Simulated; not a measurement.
# Orbital-resolved density of states of YbZn

```xyz
2
Lattice="3.6290 0.0000 0.0000 0.0000 3.6290 0.0000 0.0000 0.0000 3.6290" Properties=species:S:1:pos:R:3 pbc="T T T"
Yb    0.0000    0.0000    0.0000
Zn    1.8145    1.8145    1.8145
```

Atoms are numbered in the order listed.

The cell is COD entry 1523386, as deposited and not checked against the literature; nothing was relaxed.

Semilocal functionals without a Hubbard term describe localised f shells poorly; where the shell is localised, the real material differs.

Spin–orbit coupling is left out, though it moves levels of the heavy atoms by tenths of an eV or more.

Level of theory: DFT, PBE, all-electron LAPW, scalar-relativistic.

The runs use a Γ-centred 10×10×10 k mesh, Fermi–Dirac smearing of 0.03 eV, basis error target 0.25 meV/atom, no spin polarisation.

States per eV for one atom of each kind, in 0.4 eV bins named by their centres, from the Fermi level, projected on a minimal set of Löwdin-orthogonalised atomic shells; orbitals are real harmonics on the Cartesian axes, equal curves share a column, and empty bins are left out, as is all above 4.0 eV, near the top of the computed bands.

Yb1 4f:

```
# E all fz3 fxz2=fyz2 fz(x2-y2) fxyz fx(x2-3y2)=fy(3x2-y2)
-7.1 0.01 0.00 0.00 0.00 0.00 0.00
-2.7 0.01 0.00 0.00 0.00 0.00 0.00
-2.3 0.01 0.00 0.00 0.00 0.00 0.00
-1.9 0.02 0.00 0.00 0.00 0.00 0.00
-1.5 0.06 0.01 0.01 0.01 0.00 0.01
-1.1 0.29 0.02 0.05 0.07 0.02 0.04
-0.7 1.49 0.11 0.26 0.35 0.12 0.20
-0.3 32.14 4.79 4.50 4.34 4.78 4.62
0.1 0.63 0.04 0.12 0.17 0.01 0.09
0.5 0.15 0.01 0.03 0.04 0.00 0.02
0.9 0.05 0.00 0.01 0.01 0.01 0.01
1.3 0.02 0.00 0.00 0.00 0.01 0.00
1.7 0.02 0.00 0.00 0.00 0.01 0.00
2.1 0.03 0.00 0.00 0.00 0.01 0.00
2.5 0.01 0.00 0.00 0.00 0.00 0.00
2.9 0.01 0.00 0.00 0.00 0.00 0.00
3.3 0.01 0.00 0.00 0.00 0.00 0.00
```

Yb1 5d:

```
# E all dz2=dx2-y2 dxz=dyz=dxy
-7.1 0.16 0.03 0.03
-6.7 0.02 0.00 0.01
-6.3 0.02 0.00 0.01
-5.9 0.05 0.01 0.01
-5.5 0.08 0.01 0.02
-5.1 0.12 0.01 0.03
-4.7 0.18 0.02 0.05
-4.3 0.30 0.01 0.09
-3.9 0.49 0.00 0.16
-3.5 0.38 0.00 0.13
-3.1 0.20 0.02 0.05
-2.7 0.17 0.05 0.03
-2.3 0.21 0.08 0.02
-1.9 0.26 0.10 0.02
-1.5 0.40 0.14 0.04
-1.1 1.02 0.17 0.23
-0.7 0.82 0.09 0.21
-0.3 0.61 0.12 0.12
0.1 0.76 0.14 0.16
0.5 0.90 0.26 0.13
0.9 1.04 0.36 0.11
1.3 0.79 0.29 0.07
1.7 0.63 0.23 0.06
2.1 1.53 0.51 0.17
2.5 1.25 0.29 0.22
2.9 1.63 0.24 0.38
3.3 1.15 0.17 0.27
3.7 0.78 0.12 0.18
```

Zn2 3d:

```
# E all dz2=dx2-y2 dxz=dyz=dxy
-7.1 20.58 3.15 4.76
-6.7 4.13 1.78 0.19
-6.3 0.01 0.00 0.00
-5.9 0.01 0.00 0.00
-5.5 0.01 0.00 0.00
-5.1 0.01 0.00 0.00
-4.7 0.01 0.00 0.00
-4.3 0.02 0.01 0.00
-3.9 0.02 0.01 0.00
-3.5 0.01 0.01 0.00
-1.9 0.01 0.00 0.00
-1.5 0.01 0.00 0.00
-1.1 0.01 0.00 0.00
-0.7 0.01 0.00 0.00
-0.3 0.02 0.00 0.00
0.1 0.01 0.00 0.00
0.5 0.01 0.00 0.00
0.9 0.01 0.01 0.00
1.3 0.01 0.00 0.00
1.7 0.01 0.00 0.00
2.1 0.01 0.00 0.00
2.5 0.01 0.00 0.00
2.9 0.01 0.00 0.00
3.3 0.01 0.00 0.00
3.7 0.01 0.00 0.00
```

Yb1 6s:

```
# E all
-7.1 0.07
-6.7 0.05
-6.3 0.09
-5.9 0.11
-5.5 0.11
-5.1 0.12
-4.7 0.11
-4.3 0.10
-3.9 0.05
-3.5 0.01
-3.1 0.02
-2.7 0.05
-2.3 0.09
-1.9 0.13
-1.5 0.21
-1.1 0.32
-0.7 0.11
-0.3 0.11
0.1 0.03
0.5 0.03
0.9 0.03
1.3 0.03
1.7 0.13
2.1 0.29
2.5 0.28
2.9 0.19
3.3 0.12
3.7 0.06
```

Zn2 4s:

```
# E all
-7.1 0.04
-6.7 0.04
-6.3 0.08
-5.9 0.11
-5.5 0.14
-5.1 0.18
-4.7 0.25
-4.3 0.40
-3.9 0.44
-3.5 0.24
-3.1 0.10
-2.7 0.06
-2.3 0.05
-1.9 0.04
-1.5 0.04
-1.1 0.05
-0.7 0.04
-0.3 0.04
0.1 0.03
0.5 0.03
0.9 0.03
1.3 0.04
1.7 0.07
2.1 0.14
2.5 0.05
2.9 0.04
3.3 0.06
3.7 0.03
```

Cost: the run behind this (2 atoms in its input) needed 26 s of wall time on one thread (processor not recorded). The program was a development build.
